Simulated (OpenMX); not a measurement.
Runs of OpenMX 3.8.5 on MgTe. It takes space group P6_3mc (No. 186, hexagonal). The conventional cell has a = 4.520 Å, b = 4.520 Å, c = 7.330 Å, α = 90.00°, β = 90.00°, γ = 120.00°. Around Te (site symmetry 3m) lie 4 Mg at 2.74 to 2.82 Å. Around Mg (site symmetry 3m) lie 4 Te at 2.74 to 2.82 Å. 

```csv
level,gap on the mesh (eV),pressure (GPa),largest force (eV/Å)
PBE+D4,2.92,(b),0.29
PBE,2.92,3.2,0.29
PBE+D3(BJ),2.92,1.5,0.29
PBE+D3,2.92,(a),0.28
```

Alike in all rows: task single point; potentials or basis OpenMX 2013 PBE set, Te7.0-s3p2d2f1, Mg7.0-s3p2d1, grid cutoff 500 Ry; no spin polarisation; cell as given; k mesh 5 × 5 × 3; smearing fermi-dirac 0.05 eV.

Problem. Estimate the missing entries.

Solution. (a) 1.7; (b) 1.6.

Caveats: spin-orbit coupling is left out, which moves the levels of the heavy elements; an odd mesh through Γ misses points on the zone boundary, where band edges often lie; the basis of atomic orbitals isn't converged, which shifts pressures, moduli and gaps.

A k mesh can miss the band edges, and the runs leave out spin-orbit coupling on Te.

Wall time of the runs with 4 atoms in the input: PBE+D3 single point, 3.5 min; PBE+D3(BJ) single point, 3.7 min; PBE+D4 single point, 3.8 min; PBE single point, 3.9 min. They ran on one thread of Intel Xeon Platinum 8375C (Ice Lake). The times give a sense of scale, and aren't a controlled comparison. The hosts were shared, so the times are rough.
